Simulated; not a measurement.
The cell is a 9-atom cell of CsBe2BO3F2 from a published structure; cell and atoms were relaxed with r2SCAN. It is trigonal, R32 (No. 155); conventional cell a = 4.459 Å, c = 21.345 Å, 13.61 Å³ an atom. Around Cs lie 6 F at 2.97 Å; around Be lie 1 F at 1.53 Å and 3 O at 1.64 Å; around B lie 3 O at 1.37 Å; around O lie 1 B at 1.37 Å and 2 Be at 1.64 Å; around F lie 1 Be at 1.53 Å and 3 Cs at 2.97 Å.

```cif
data_structure
_symmetry_space_group_name_H-M 'R32:H'
_symmetry_Int_Tables_number 155
_cell_length_a 4.4589
_cell_length_b 4.4589
_cell_length_c 21.3448
_cell_angle_alpha 90.000
_cell_angle_beta 90.000
_cell_angle_gamma 120.000
_cell_volume 367.51
loop_
_atom_site_label
_atom_site_type_symbol
_atom_site_symmetry_multiplicity
_atom_site_Wyckoff_symbol
_atom_site_fract_x
_atom_site_fract_y
_atom_site_fract_z
_atom_site_occupancy
Cs1 Cs 3 a 0.00000 0.00000 0.00000 1
Be1 Be 6 c 0.33333 0.66667 0.85918 1
B1 B 3 b 0.66667 0.33333 0.83333 1
O1 O 9 e 0.35876 0.02543 0.83333 1
F1 F 6 c 0.33333 0.66667 0.93094 1
```

3 runs of a plane-wave code on this cell differ in the functional (and in the settings that go with it). Levels are in eV from each run's valence top; v1 is the last filled band, c1 the first empty one.

Run A, mean stress 0.0 GPa (compression positive):
```
point     v2     v1     c1     c2
    Γ  -0.02  -0.02   8.59  10.57
    T   0.00   0.00   9.58  10.30
   H₂  -0.48  -0.44  10.34  10.35
    L  -0.53  -0.27   9.55  11.34
```

Run B, mean stress 0.0 GPa (compression positive):
```
point     v2     v1    c1    c2
    Γ  -0.02  -0.02  6.68  8.62
    T   0.00   0.00  7.66  8.29
   H₂  -0.44  -0.39  8.29  8.30
    L  -0.49  -0.23  7.53  9.41
```

Run C, mean stress 0.0 GPa (compression positive):
```
point     v2     v1    c1     c2
    Γ  -0.02  -0.02  7.83   9.79
    T   0.00   0.00  8.80   9.53
   H₂  -0.48  -0.44  9.56   9.56
    L  -0.53  -0.27  8.76  10.56
```

Task: Match the runs to r2SCAN, HSE06, PBE0.

Result: A is PBE0, B is r2SCAN, C is HSE06. In order of the gap: r2SCAN 6.68, HSE06 7.83, PBE0 8.59 eV.

No spin polarisation; the structure comes from an open crystallographic database, the properties from the calculation.

Spin-orbit coupling is left out.

The program warns that its thresholds are loose for a hybrid's stress.

Wall-clock times with 9 atoms in the input: PBE band structure, 10 s on 2 threads; r2SCAN single point, 14 s on 2 threads; PBE relaxation, 45 s on 2 threads; r2SCAN relaxation, 56 s on 2 threads; HSE06 single point, 73 s on one NVIDIA H100 GPU, with 2 threads; PBE0 single point, 1.7 min on one NVIDIA H100 GPU, with 2 threads. They ran on 2 threads of AMD EPYC 7R13 (Zen 3), plus one NVIDIA H100 GPU for 2 of the runs. This isn't a like-for-like benchmark. The hosts were shared with other jobs. The program was a development build.
